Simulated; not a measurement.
# SnPt, one cell by several methods

```
Sn Pt
1.0
     4.10140    0.00000    0.00000
    -2.05070    3.55192    0.00000
     0.00000    0.00000    5.44050
Sn Pt
2 2
Direct
  0.33333 0.66667 0.25000
  0.66667 0.33333 0.75000
  0.00000 0.00000 0.00000
  0.00000 0.00000 0.50000
```

Atom numbers follow the list: Sn1, Sn2, Pt3, Pt4.

The cell is COD entry 1537667, as deposited and not checked against the literature; nothing was relaxed.

No spin–orbit coupling, which matters for the heavy atoms here.

All numbers are computed: DFT, PBEsol, PAW with the program's default frozen-core files, scalar-relativistic; DFT, PBEsol, all-electron PAW with datasets made for the crystal, scalar-relativistic; DFT, PBEsol, all-electron LAPW, scalar-relativistic.

For PAW: a Γ-centred 9×9×6 k mesh, Fermi–Dirac smearing of 0.08 eV, cutoff 420 eV, no spin polarisation; the PAW files were made with PBE, and the program remakes their frozen cores for this functional. The crystal-made all-electron datasets (AE datasets) take a cutoff of 280 eV at this cell. LAPW targets a basis error of 0.5 meV/atom. The runs share mesh, smearing and spin set-up. Plane-wave (PAW) pressures include the program's estimate of the Pulay term.

Stress and pressure are positive in compression.

Spin–orbit coupling is left out, which moves gradients at and beside heavy atoms by some per cent and at worst by a factor of two.

In a metal, gradients converge slowly with the k mesh: the values move by tens of per cent from one mesh to another, at times in sign, so only the comparison on one mesh counts.

Levels count from the Fermi level.

| quantity | PAW | AE datasets | LAPW |
| --- | --- | --- | --- |
| pressure (GPa) | 1.64 | 1.62 | 1.62 |
| stress xx (GPa) | 1.97 | 1.95 | 1.95 |
| stress zz (GPa) | 0.99 | 0.97 | 0.97 |
| highest filled level at H (eV) | -1.054 | -1.054 | -1.054 |
| lowest empty level at H (eV) | 6.389 | 6.390 | 6.390 |
| highest filled level at A (eV) | -3.378 | -3.378 | -3.378 |
| lowest empty level at A (eV) | 1.049 | 1.048 | 1.048 |
| highest filled level at L (eV) | -2.581 | -2.581 | -2.581 |
| lowest empty level at L (eV) | 1.695 | 1.695 | 1.695 |
| largest principal field gradient Vzz at Sn1 (10²¹ V/m²) | 6.56 | 6.67 | – |
| largest principal field gradient Vzz at Pt3 (10²¹ V/m²) | -16.39 | -16.74 | – |

PAW's pressure differs from the LAPW value by +0.02 GPa. Datasets made for the crystal and LAPW share parts of one code, so their agreement isn't an independent check.

Timing: 3 timed runs behind this (inputs of 4 atoms) took 28 to 91 s of wall time each, on one thread of Intel Xeon 6975P-C (Granite Rapids). Launch command: `dft run input.yaml --threads 1 --pin off --max-ram 4096MiB --backend cpu --events-out ev --progress --plain --runs-dir out`. The hosts were shared, and the program was a development build.
